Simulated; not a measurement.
# VO: the cost of one run

Computed with an electronic-structure code (DFT PBE+U (U = 3 eV, J = 0.9 eV on V d), plane waves, PAW, unless a step's input says otherwise).

## (1) The starting structure

The structure is cubic, space group Fm-3m (No. 225). The conventional cell has a = 4.071 Å, b = 4.071 Å, c = 4.071 Å, α = 90.00°, β = 90.00°, γ = 90.00°. Around V (site symmetry m-3m) lie 6 O at 2.04 Å. O (site symmetry m-3m) is surrounded by 6 V at 2.04 Å.

As a file:

```cif
data_structure
_symmetry_space_group_name_H-M 'Fm-3m'
_symmetry_Int_Tables_number 225
_cell_length_a 4.0710
_cell_length_b 4.0710
_cell_length_c 4.0710
_cell_angle_alpha 90.000
_cell_angle_beta 90.000
_cell_angle_gamma 90.000
_cell_volume 67.47
loop_
_atom_site_label
_atom_site_type_symbol
_atom_site_symmetry_multiplicity
_atom_site_Wyckoff_symbol
_atom_site_fract_x
_atom_site_fract_y
_atom_site_fract_z
_atom_site_occupancy
V1 V 4 b 0.50000 0.00000 0.00000 1
O1 O 4 a 0.00000 0.00000 0.00000 1
```

An earlier series on this cell reached its lowest free state from «ferromagnetic start, free, natural orbitals of the symmetric run filled by rank», perhaps among other starts.

## (2) Site moments held (series factor 0.6; the input gives the size)

input.yaml

```yaml
crystal:
  lattice:
    - [0.0, 2.0354995, 2.0354995]
    - [2.0354995, 0.0, 2.0354995]
    - [2.0354995, 2.0354995, 0.0]
  atoms:
    - { symbol: V, position: [0.5, 0.5, 0.5], spin: 1.27 }
    - { symbol: O, position: [0.0, 0.0, 0.0] }
basis:
  ecutwfc: 420
  ecutrho_ratio: 4
kpoints:
  mp_grid: { grid: [8, 8, 8] }
hamiltonian:
  xc: pbe
  hubbard: { sites: [{ site: 0, l: d, u: 3.0, j: 0.9 }] }
scf:
  occupations: { method: gaussian, width: 0.05 }
  lower_state_search: "off"
  max_iter: 150
output:
  forces: true
  stress: true
  eigenvalues: true
  populations: true
  hubbard: { sites: [{ site: 0, l: d }] }
magnetization:
  spin_polarized: true
  spin_locking: { lock_spins: true }
```

The lock stays on to the end, so the result is a constrained state.

Command:

```
$ dft run input.yaml --threads 2 --pin off --max-ram 3072MiB --backend cpu --events-out ev --progress --plain --runs-dir out
```

Q: Estimate wall time and peak memory on 2 threads of Intel Xeon 6975P-C (Granite Rapids), shared host.

About 2.1 s, with a peak of 0.34 GiB.
